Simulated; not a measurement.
Choice of functional: Ag

```
Ag
1.0
     2.93000    0.00000    0.00000
    -1.46500    2.53745    0.00000
     0.00000    0.00000    4.79000
Ag
2
Cartesian
  0.0000 1.6916 1.1975
  1.4650 0.8458 3.5925
```

Atom numbers follow the list: Ag1, Ag2.

The cell is COD entry 1509145, as deposited and not checked against the literature; nothing was relaxed.

One fixed cell is solved with several functionals by full-potential LAPW, scalar-relativistically. A positive pressure means that the functional wants a larger cell.

Sampling and basis: a Γ-centred 14×14×8 k mesh, Fermi–Dirac smearing of 0.05 eV, basis error target 0.25 meV/atom, no spin polarisation.

**Question.** One of the runs gave P (GPa) = 0.47, lowest level at Γ above −25 eV, from the valence-band top or, without a gap, the Fermi level (eV) = -7.45. Which setting was it?
A. r²SCAN
B. PBE
C. PBEsol
D. LDA

**Answer.** B. The full set:
```csv
setting,P (GPa),"lowest level at Γ above −25 eV, from the valence-band top or, without a gap, the Fermi level (eV)"
PBE,0.47,-7.45
LDA,-10.60,-7.50
PBEsol,-6.25,-7.48
r²SCAN,-2.50,-7.61
```

Cost: 4 timed runs behind this (inputs of 2 atoms) needed 21 to 38 s of wall time each, on one thread of AMD EPYC 7B13 (Zen 3) or Intel Xeon Platinum 8488C (Sapphire Rapids). The hosts were shared with other jobs. The program was a development build.
